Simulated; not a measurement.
Input and command of a calculation (plane waves; scalar-relativistic PAW potentials unless the input names others):

```yaml
crystal:
  lattice:
    - [-2.204955, 6.546773, 3.056834]
    - [2.204955, -6.546773, 3.056834]
    - [2.204955, 6.546773, -3.056834]
  atoms:
    - { symbol: Cu, position: [0.569143, 0.7394505, 0.8296925] }
    - { symbol: Cu, position: [0.909758, 0.7394505, 0.1703075] }
    - { symbol: Sn, position: [0.266153, 0.766153, 0.5] }
    - { symbol: Te, position: [0.69904, 0.01875, 0.68029] }
    - { symbol: Te, position: [0.33846, 0.01875, 0.31971] }
    - { symbol: Te, position: [0.959448, 0.959448, 0.0] }
basis:
  ecutwfc: 420
kpoints:
  mp_grid: { grid: [10, 10, 10] }
hamiltonian:
  xc: pbe
scf:
  occupations: { method: fermi_dirac, width: 0.3 }
  n_extra_bands: 0
  max_iter: 100
output:
  forces: true
  eigenvalues: true
  stress: true
relax:
  adjacent_minimum: "off"
  f_tol: 0.005
  max_steps: 80
  cell: { stress_tol: 0.05 }
```

```bash
dft run input.yaml --threads 4 --pin off --max-ram 9216MiB --backend cpu --events-out ev --progress --plain --runs-dir out
```

Question: What is wrong with this input?

Answer: The program refuses it, because of too few bands (scf.n_extra_bands: not typed → 0). Also changed, but not at fault: scf.occupations: {"method": "gaussian", "width": 0.1} → {"method": "fermi_dirac", "width": 0.3}. With the sound run's settings it is accepted.

Abridged log:
```
Error: inconsistent input (scf.n_extra_bands, scf.occupations.method): n_bands = 50 leaves no empty band above the 50 bands per channel that the deck's 100 electrons occupy, and the occupations search for the Fermi level (a smearing at a finite width, or tetrahedra): a level found among occupied bands alone can fill a metal as an insulator; raise scf.n_extra_bands until at least 51 bands are solved (omitted, it auto-derives to 65) (see scf.n_extra_bands in the input reference)
```